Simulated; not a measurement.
# Pb: the effect of functional

Crystal: Pb.

```
Pb
1.0
     3.07859   -1.77335    0.00000
     3.07859    1.77335    0.00000
    -2.14330    0.00000    6.17543
Pb
2
Direct
  0.90851 0.90851 0.72629
  0.09149 0.09149 0.27371
```

This isn't the form of Pb at room conditions, which is fcc.

The cell isn't the ideal one: volume scaled by 1.04.

Alike in all runs:

* Program: an electronic-structure code
* Task: single point
* Potentials or basis: all-electron LAPW, scalar-relativistic
* Cutoff: 169 eV (chosen from the basis error)
* Basis error allowed: 0.001 eV/atom
* k mesh: 9 × 9 × 5
* Occupations: fermi-dirac, width 0.05 eV
* Spin: no spin polarisation

| functional | pressure (GPa) | largest force (eV/Å) |
| --- | --- | --- |
| LDA | -4.4 | 0.24 |
| PBEsol | -3.1 | 0.20 |
| r2SCAN | ? | ? |

Problem. What does the run with functional r2SCAN give?

Solution. Pressure -1.8 GPa; largest force 0.22 eV/Å.

Wall times with 2 atoms in the input: PBEsol single point, 24 s; LDA single point, 24 s; r2SCAN single point, 30 s. They ran on one thread of Intel Xeon Platinum 8488C (Sapphire Rapids). This isn't a like-for-like benchmark. The hosts were shared with other jobs. The program was a development build.
